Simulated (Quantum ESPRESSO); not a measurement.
# In4Te3 in Quantum ESPRESSO: work function with PBE

Aim: the work function of In4Te3 with PBE.

Program: Quantum ESPRESSO 7.5. These are calculated values, not measurements. Logs are shortened: lines on timing, memory, paths and dates and some standing lists are left out, and cuts for length are marked.

## (1) The slab as given

The cell holds a slab with vacuum, 7 atoms: a = 3.610 Å, b = 3.610 Å, c = 25.830 Å, α = 90.00°, β = 90.00°, γ = 90.00°.

## (2) Work function, PBE

The input, pw.in:

```
&CONTROL
  calculation = 'scf'
  prefix = 'pwscf'
  outdir = './tmp'
  pseudo_dir = './pseudo'
  tprnfor = .true.
  disk_io = 'low'
/
&SYSTEM
  ibrav = 0
  celldm(1) = 8
  nat = 7
  ntyp = 2
  ecutwfc = 80
  nbnd = 64
  occupations = 'smearing'
  smearing = 'fd'
  degauss = 0.00367493
/
&ELECTRONS
  conv_thr = 7d-09
  electron_maxstep = 150
  mixing_beta = 0.3
  mixing_mode = 'local-TF'
/
ATOMIC_SPECIES
In   114.8180 In.upf
Te   127.6000 Te.upf
CELL_PARAMETERS alat
  0.8527389137374   0.0000000000000   0.0000000000000
  0.0000000000000   0.8527389137374   0.0000000000000
  0.0000000000000   0.0000000000000   6.1014532248855
ATOMIC_POSITIONS crystal
In     0.0000000000    0.0000000000    0.2903600465
Te     0.5000000000    0.5000000000    0.3602400310
In     0.0000000000    0.0000000000    0.4301200155
Te     0.5000000000    0.5000000000    0.5000000000
In     0.0000000000    0.0000000000    0.5698799845
Te     0.5000000000    0.5000000000    0.6397599690
In     0.0000000000    0.0000000000    0.7096399535
K_POINTS automatic
7 7 1 0 0 0
```

The input, pp_density.in:

```
&INPUTPP
  prefix = 'pwscf'
  outdir = './tmp'
  filplot = 'density.dat'
  plot_num = 0
/
&PLOT
  nfile = 1
  filepp(1) = 'density.dat'
  iflag = 3
  output_format = 6
  fileout = 'density.cube'
/
```

The input, pp_potential.in:

```
&INPUTPP
  prefix = 'pwscf'
  outdir = './tmp'
  filplot = 'potential.dat'
  plot_num = 11
/
&PLOT
  nfile = 1
  filepp(1) = 'potential.dat'
  iflag = 3
  output_format = 6
  fileout = 'potential.cube'
/
```

The input, pp_elf.in:

```
&INPUTPP
  prefix = 'pwscf'
  outdir = './tmp'
  filplot = 'elf.dat'
  plot_num = 8
/
&PLOT
  nfile = 1
  filepp(1) = 'elf.dat'
  iflag = 3
  output_format = 6
  fileout = 'elf.cube'
/
```

Potentials or basis: PseudoDojo 0.4.1 SR PBE standard.

The run is started by

```
$ OMP_NUM_THREADS=1 pw.x -in pw.in > pw.out
$ OMP_NUM_THREADS=1 pp.x -in pp_density.in > pp_density.out
$ OMP_NUM_THREADS=1 pp.x -in pp_potential.in > pp_potential.out
$ OMP_NUM_THREADS=1 pp.x -in pp_elf.in > pp_elf.out
```

pw.out:

```text
This program is part of the open-source Quantum ESPRESSO suite
     for quantum simulation of materials; please cite
[... 9 lines left out ...]
     --------------------
     sticks:   dense  smooth     PW     G-vecs:    dense   smooth      PW
     Sum        1201    1201    341               219877   219877   33015

     Using Slab Decomposition

     bravais-lattice index     =            0
     lattice parameter (alat)  =       8.0000  a.u.
     unit-cell volume          =    2271.6186 (a.u.)^3
     number of atoms/cell      =            7
     number of atomic types    =            2
     number of electrons       =       100.00
     number of Kohn-Sham states=           64
     kinetic-energy cutoff     =      80.0000  Ry
     charge density cutoff     =     320.0000  Ry
     scf convergence threshold =      7.0E-09
     mixing beta               =       0.3000
     number of iterations used =            8  local-TF  mixing
     Exchange-correlation= PBE
                           (   1   4   3   4   0   0   0)

     celldm(1)=   8.000000  celldm(2)=   0.000000  celldm(3)=   0.000000
     celldm(4)=   0.000000  celldm(5)=   0.000000  celldm(6)=   0.000000

     crystal axes: (cart. coord. in units of alat)
               a(1) = (   0.852739   0.000000   0.000000 )
               a(2) = (   0.000000   0.852739   0.000000 )
               a(3) = (   0.000000   0.000000   6.101453 )

     reciprocal axes: (cart. coord. in units 2 pi/alat)
               b(1) = (  1.172692  0.000000  0.000000 )
               b(2) = (  0.000000  1.172692  0.000000 )
               b(3) = (  0.000000  0.000000  0.163895 )

     PseudoPot. # 1 for In read from file:
     In.upf
     Pseudo is Norm-conserving + core correction, Zval = 13.0
     Generated using ONCVPSP code by D. R. Hamann
     Using radial grid of 1964 points,  6 beta functions with:
                l(1) =   0
                l(2) =   0
                l(3) =   1
                l(4) =   1
                l(5) =   2
                l(6) =   2

     PseudoPot. # 2 for Te read from file:
     Te.upf
     Pseudo is Norm-conserving + core correction, Zval = 16.0
     Generated using ONCVPSP code by D. R. Hamann
     Using radial grid of 1294 points,  6 beta functions with:
                l(1) =   0
                l(2) =   0
                l(3) =   1
                l(4) =   1
                l(5) =   2
                l(6) =   2

     atomic species   valence    mass     pseudopotential
     In               13.00   114.81800     In( 1.00)
     Te               16.00   127.60000     Te( 1.00)

     16 Sym. Ops., with inversion, found

   Cartesian axes

     site n.     atom                  positions (alat units)
         1        In     tau(   1) = (   0.0000000   0.0000000   1.7716182  )
         2        Te     tau(   2) = (   0.4263695   0.4263695   2.1979877  )
         3        In     tau(   3) = (   0.0000000   0.0000000   2.6243572  )
         4        Te     tau(   4) = (   0.4263695   0.4263695   3.0507266  )
         5        In     tau(   5) = (   0.0000000   0.0000000   3.4770961  )
         6        Te     tau(   6) = (   0.4263695   0.4263695   3.9034655  )
         7        In     tau(   7) = (   0.0000000   0.0000000   4.3298350  )

     number of k points=    10  Fermi-Dirac smearing, width (Ry)=  0.0037
                       cart. coord. in units 2pi/alat
        k(    1) = (   0.0000000   0.0000000   0.0000000), wk =   0.0408163
        k(    2) = (   0.0000000   0.1675274   0.0000000), wk =   0.1632653
        k(    3) = (   0.0000000   0.3350548   0.0000000), wk =   0.1632653
        k(    4) = (   0.0000000   0.5025822   0.0000000), wk =   0.1632653
        k(    5) = (   0.1675274   0.1675274   0.0000000), wk =   0.1632653
        k(    6) = (   0.1675274   0.3350548   0.0000000), wk =   0.3265306
        k(    7) = (   0.1675274   0.5025822   0.0000000), wk =   0.3265306
        k(    8) = (   0.3350548   0.3350548   0.0000000), wk =   0.1632653
        k(    9) = (   0.3350548   0.5025822   0.0000000), wk =   0.3265306
        k(   10) = (   0.5025822   0.5025822   0.0000000), wk =   0.1632653

     Dense  grid:   219877 G-vectors     FFT dimensions: (  40,  40, 288)

     Initial potential from superposition of free atoms

     starting charge      99.9838, renormalised to     100.0000

     negative rho (up, down):  3.713E-05 0.000E+00
     Starting wfcs are   63 randomized atomic wfcs +    1 random wfcs

     Self-consistent Calculation

     iteration #  1     ecut=    80.00 Ry     beta= 0.30
     Davidson diagonalization with overlap
     ethr =  1.00E-02,  avg # of iterations =  3.6

     Threshold (ethr) on eigenvalues was too large:
     Diagonalizing with lowered threshold

     Davidson diagonalization with overlap
     ethr =  1.30E-04,  avg # of iterations =  8.6

     total energy              =   -1160.72324345 Ry
     estimated scf accuracy    <       0.12924647 Ry

     iteration #  2     ecut=    80.00 Ry     beta= 0.30
     Davidson diagonalization with overlap
     ethr =  1.29E-04,  avg # of iterations =  1.8

     negative rho (up, down):  5.534E-06 0.000E+00

     total energy              =   -1160.69757117 Ry
     estimated scf accuracy    <       0.08639133 Ry

     iteration #  3     ecut=    80.00 Ry     beta= 0.30
     Davidson diagonalization with overlap
     ethr =  8.64E-05,  avg # of iterations =  5.0

     negative rho (up, down):  9.306E-07 0.000E+00

     total energy              =   -1160.70859248 Ry
     estimated scf accuracy    <       0.00495750 Ry

     iteration #  4     ecut=    80.00 Ry     beta= 0.30
     Davidson diagonalization with overlap
     ethr =  4.96E-06,  avg # of iterations =  8.7

     total energy              =   -1160.70856219 Ry
     estimated scf accuracy    <       0.00276932 Ry

     iteration #  5     ecut=    80.00 Ry     beta= 0.30
     Davidson diagonalization with overlap
     ethr =  2.77E-06,  avg # of iterations =  3.1

     total energy              =   -1160.70853336 Ry
     estimated scf accuracy    <       0.00116537 Ry

     iteration #  6     ecut=    80.00 Ry     beta= 0.30
     Davidson diagonalization with overlap
     ethr =  1.17E-06,  avg # of iterations =  6.4

     total energy              =   -1160.70830375 Ry
     estimated scf accuracy    <       0.00064210 Ry

     iteration #  7     ecut=    80.00 Ry     beta= 0.30
     Davidson diagonalization with overlap
     ethr =  6.42E-07,  avg # of iterations =  7.5

     total energy              =   -1160.70836511 Ry
     estimated scf accuracy    <       0.00018525 Ry

     iteration #  8     ecut=    80.00 Ry     beta= 0.30
     Davidson diagonalization with overlap
     ethr =  1.85E-07,  avg # of iterations =  2.8

     total energy              =   -1160.70839253 Ry
     estimated scf accuracy    <       0.00011750 Ry

     iteration #  9     ecut=    80.00 Ry     beta= 0.30
     Davidson diagonalization with overlap
     ethr =  1.17E-07,  avg # of iterations =  2.5

     total energy              =   -1160.70844176 Ry
     estimated scf accuracy    <       0.00003538 Ry

     iteration # 10     ecut=    80.00 Ry     beta= 0.30
     Davidson diagonalization with overlap
     ethr =  3.54E-08,  avg # of iterations =  7.5

     total energy              =   -1160.70844673 Ry
     estimated scf accuracy    <       0.00000366 Ry

     iteration # 11     ecut=    80.00 Ry     beta= 0.30
     Davidson diagonalization with overlap
     ethr =  3.66E-09,  avg # of iterations =  3.4

     total energy              =   -1160.70844850 Ry
     estimated scf accuracy    <       0.00000109 Ry

     iteration # 12     ecut=    80.00 Ry     beta= 0.30
     Davidson diagonalization with overlap
     ethr =  1.09E-09,  avg # of iterations =  3.1

     total energy              =   -1160.70844942 Ry
     estimated scf accuracy    <       0.00000033 Ry

     iteration # 13     ecut=    80.00 Ry     beta= 0.30
     Davidson diagonalization with overlap
     ethr =  3.30E-10,  avg # of iterations =  6.1

     negative rho (up, down):  4.338E-06 0.000E+00

     total energy              =   -1160.70844956 Ry
     estimated scf accuracy    <       0.00000004 Ry

     iteration # 14     ecut=    80.00 Ry     beta= 0.30
     Davidson diagonalization with overlap
     ethr =  3.70E-11,  avg # of iterations =  5.0

     negative rho (up, down):  2.203E-06 0.000E+00

     total energy              =   -1160.70844956 Ry
     estimated scf accuracy    <          8.3E-09 Ry

     iteration # 15     ecut=    80.00 Ry     beta= 0.30
     Davidson diagonalization with overlap
     ethr =  8.27E-12,  avg # of iterations =  2.2

     End of self-consistent calculation

          k = 0.0000 0.0000 0.0000 ( 27495 PWs)   bands (ev):

   -32.6388 -32.6221 -32.5873 -32.5873 -32.5842 -32.5725 -32.5725 -32.5658
   -32.5643 -32.5623 -32.5623 -32.5622 -32.5622 -32.5585 -32.5585 -10.4023
   -10.3958 -10.3682 -10.2970 -10.2808 -10.2808 -10.2417 -10.2417 -10.2225
   -10.2204 -10.1394 -10.1394 -10.0485 -10.0471  -9.9857  -9.9857  -9.9855
    -9.9855  -9.9615  -9.9615  -9.0541  -8.5781  -7.9996  -3.3648  -2.2155
    -0.5886   1.0816   2.8607   2.8607   3.1777   3.4231   3.4231   4.0590
     4.1086   4.1086   4.8972   5.8766   7.6090   8.0231   8.3577   8.5405
     8.7183   8.7183   8.7722   8.9596   9.2390   9.3256   9.7863   9.7863

          k = 0.0000 0.1675 0.0000 ( 27489 PWs)   bands (ev):

   -32.6367 -32.6229 -32.5881 -32.5873 -32.5834 -32.5706 -32.5706 -32.5648
   -32.5633 -32.5631 -32.5630 -32.5622 -32.5622 -32.5592 -32.5592 -10.3856
   -10.3755 -10.3531 -10.3315 -10.2823 -10.2770 -10.2731 -10.2404 -10.2365
   -10.2318 -10.1199 -10.1198 -10.0361 -10.0347 -10.0146 -10.0118  -9.9846
    -9.9844  -9.9718  -9.9718  -8.8416  -8.3474  -7.7606  -3.1260  -1.9980
    -0.5505   0.1229   1.6789   2.0279   2.6084   3.0898   3.4875   3.6171
     4.2442   4.9550   5.3611   6.4366   6.9499   7.4103   8.3433   8.5223
     8.9741   8.9972   9.0909   9.5660   9.7566   9.9435  10.0710  10.1646

          k = 0.0000 0.3351 0.0000 ( 27469 PWs)   bands (ev):

   -32.6321 -32.6245 -32.5899 -32.5871 -32.5814 -32.5685 -32.5678 -32.5648
   -32.5647 -32.5621 -32.5620 -32.5609 -32.5609 -32.5603 -32.5593 -10.4295
   -10.3722 -10.3457 -10.3367 -10.2962 -10.2704 -10.2656 -10.2596 -10.2350
   -10.2350 -10.0913 -10.0905 -10.0673 -10.0602  -9.9975  -9.9975  -9.9914
    -9.9898  -9.9792  -9.9790  -8.2704  -7.7452  -7.1482  -2.4174  -1.8915
    -1.4355  -1.4051   0.1227   0.9695   2.6950   2.8528   3.7112   4.1292
     4.2256   4.5504   4.5848   6.5264   6.8415   7.2128   7.8623   8.4693
     8.9926   9.1633   9.6555   9.7263   9.9709  10.0951  10.4209  10.4308

          k = 0.0000 0.5026 0.0000 ( 27478 PWs)   bands (ev):

   -32.6287 -32.6258 -32.5913 -32.5870 -32.5797 -32.5679 -32.5668 -32.5662
   -32.5661 -32.5622 -32.5622 -32.5620 -32.5619 -32.5556 -32.5550 -10.4966
   -10.3833 -10.3662 -10.3309 -10.2927 -10.2806 -10.2611 -10.2469 -10.2318
   -10.1882 -10.1017 -10.0916 -10.0784 -10.0767 -10.0163 -10.0163  -9.9766
    -9.9765  -9.9459  -9.9443  -7.6168  -7.0769  -6.4965  -3.3527  -2.7774
    -1.8860  -1.2305   0.1905   0.5979   1.8280   2.1580   3.6019   4.4152
     4.5926   4.6695   4.9082   6.1059   6.3337   7.5650   7.8300   8.7677
     8.8100   8.8309   9.4290   9.6135   9.8485  10.0599  10.4071  10.5543

          k = 0.1675 0.1675 0.0000 ( 27468 PWs)   bands (ev):
[... 34 lines left out ...]
   -32.6270 -32.6248 -32.5897 -32.5896 -32.5792 -32.5646 -32.5646 -32.5645
   -32.5645 -32.5634 -32.5634 -32.5608 -32.5592 -32.5585 -32.5585 -10.4082
   -10.3756 -10.3570 -10.3363 -10.3080 -10.3037 -10.2842 -10.2478 -10.2413
   -10.2228 -10.0793 -10.0771 -10.0274 -10.0269 -10.0266 -10.0263  -9.9880
    -9.9880  -9.9835  -9.9811  -7.4719  -7.0183  -6.5189  -1.5292  -1.5060
    -1.0084  -0.7965   0.0180   0.6374   0.8634   1.4513   1.9822   3.2200
     3.3024   4.3868   4.6119   5.0800   5.8591   6.0249   6.2419   7.1781
     7.9355   8.2876   8.6468   9.0467   9.2660   9.7178   9.7561  10.2545

          k = 0.3351 0.5026 0.0000 ( 27423 PWs)   bands (ev):

   -32.6284 -32.6210 -32.5910 -32.5895 -32.5777 -32.5660 -32.5659 -32.5648
   -32.5648 -32.5645 -32.5644 -32.5603 -32.5589 -32.5537 -32.5535 -10.4446
   -10.4125 -10.3921 -10.3330 -10.3266 -10.2972 -10.2819 -10.2256 -10.1974
   -10.1767 -10.1053 -10.1034 -10.0503 -10.0492 -10.0229 -10.0224  -9.9816
    -9.9796  -9.9321  -9.9314  -6.8330  -6.4479  -6.0496  -2.4223  -1.8382
    -0.9342  -0.2407   0.3257   0.8428   1.0139   1.5274   1.9435   2.5301
     2.9800   3.0254   3.4404   5.2032   5.2953   5.6437   5.9049   6.9117
     6.9596   7.4321   7.7398   8.6531   8.6817   9.5668   9.9970  11.0430

          k = 0.5026 0.5026 0.0000 ( 27436 PWs)   bands (ev):

   -32.6299 -32.6169 -32.5909 -32.5909 -32.5764 -32.5663 -32.5663 -32.5659
   -32.5659 -32.5658 -32.5658 -32.5581 -32.5565 -32.5506 -32.5506 -10.5027
   -10.4336 -10.3798 -10.3687 -10.3125 -10.3074 -10.2779 -10.1896 -10.1513
   -10.1486 -10.1324 -10.1315 -10.0473 -10.0462 -10.0458 -10.0449  -9.9523
    -9.9496  -9.9014  -9.9014  -6.2417  -5.9809  -5.7292  -1.5101  -0.9494
    -0.9187  -0.2916  -0.0133   0.5909   0.8945   1.0386   1.5665   2.0817
     2.1181   2.3946   3.9448   4.0104   4.3900   4.9947   5.2322   5.8235
     6.2657   7.0014   7.4696   7.8778   8.9077   9.1727   9.4690  10.8425

     the Fermi energy is     4.4994 ev

!    total energy              =   -1160.70844955 Ry
     estimated scf accuracy    <          1.6E-09 Ry
     smearing contrib. (-TS)   =      -0.00236640 Ry
     internal energy E=F+TS    =   -1160.70608316 Ry

     The total energy is F=E-TS. E is the sum of the following terms:
     one-electron contribution =   -6271.11831807 Ry
     hartree contribution      =    3175.76071436 Ry
     xc contribution           =    -308.52305978 Ry
     ewald contribution        =    2243.17458033 Ry

     convergence has been achieved in  15 iterations

     Forces acting on atoms (cartesian axes, Ry/au):

     atom    1 type  1   force =     0.00000000    0.00000000   -0.03111491
     atom    2 type  2   force =     0.00000000    0.00000000   -0.01562971
     atom    3 type  1   force =     0.00000000    0.00000000    0.00221561
     atom    4 type  2   force =     0.00000000    0.00000000    0.00000000
     atom    5 type  1   force =     0.00000000    0.00000000   -0.00221561
     atom    6 type  2   force =     0.00000000    0.00000000    0.01562971
     atom    7 type  1   force =     0.00000000    0.00000000    0.03111491

     Total force =     0.049342     Total SCF correction =     0.000251

=------------------------------------------------------------------------------=
   JOB DONE.
=------------------------------------------------------------------------------=
```

It took 6.7 min on 1 thread of Arm Neoverse V2, shared host; peak memory 0.63 GiB.

Results:

```
Free energy                     : -15792.2430 eV
Largest force                   : 0.800 eV/Å
Band gap on the k mesh          : none (metal or under the smearing width)
Work function of the upper face : 4.09 eV
Work function of the lower face : 4.09 eV
```

Forces in eV/Å, atoms in the order of the input:
```
In   0.000  0.000 -0.800
Te   0.000  0.000 -0.402
In   0.000  0.000  0.057
Te   0.000  0.000  0.000
In   0.000  0.000 -0.057
Te   0.000  0.000  0.402
In   0.000  0.000  0.800
```

Levels at points of the mesh, in eV from the Fermi level:
| k point | band 47 | band 48 | band 49 | band 50 | band 51 | band 52 | band 53 | band 54 |
| --- | --- | --- | --- | --- | --- | --- | --- | --- |
| (0.00, 0.00, 0.00) | -1.08 | -0.44 | -0.39 | -0.39 | 0.40 | 1.38 | 3.11 | 3.52 |

Spin-orbit coupling is left out, which matters for the levels of Te.
